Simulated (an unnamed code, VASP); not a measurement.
**One calculation of BaO, two programs**

```
Ba O
1.0
     3.78675    0.00000    0.00000
    -1.89338    3.27943    0.00000
     0.00000    0.00000    6.61673
Ba O
2 2
Direct
  0.33333 0.66667 0.25000
  0.66667 0.33333 0.75000
  0.00000 0.00000 0.50000
  0.00000 0.00000 0.00000
```

The cell comes from a database or a generator and needn't be the stable form of this composition.

Alike in both runs: task single point; functional r2SCAN; k mesh 9 × 9 × 4; occupations gaussian, width 0.02 eV; no spin polarisation.

```csv
,VASP,unnamed code
version,VASP 6.6.1,unnamed code
potentials or method,"VASP PAW PBE potentials, release 64 (Ba_sv, O)","scalar-relativistic, plane waves, PAW"
plane-wave cutoff (eV),520,500
valence electrons in the cell,32,32
```

|  | VASP | unnamed code | unnamed code less VASP |
| --- | --- | --- | --- |
| gap on the k mesh at the Fermi level (eV) | 2.81 | 2.94 | +0.131 |
| least direct gap on the mesh (eV) | 2.88 | 2.98 | +0.103 |

Caveats: spin-orbit coupling is left out, which moves the levels of the heavy elements; an odd mesh through Γ misses points on the zone boundary, where band edges often lie. r2SCAN opens gaps a little over a GGA but as a rule still falls short of measured ones.

Time and hardware:

|  | VASP | unnamed code |
| --- | --- | --- |
| wall time | not given | 2.5 s |
| run on | 1 core | 2 threads |
| processor | AMD EPYC 9R45 (Zen 5) | not recorded |
| launch command | `mpirun -np 1 vasp_std > vasp.out` | `dft run input.yaml --threads 2 --pin off --max-ram 5120MiB --backend cpu --events-out ev --progress --plain --runs-dir out` |

Each run was timed once on a host shared with other jobs, which can slow it. A run may also have computed things that aren't shown. The unnamed code was a development build. These times show the scale of the cost.
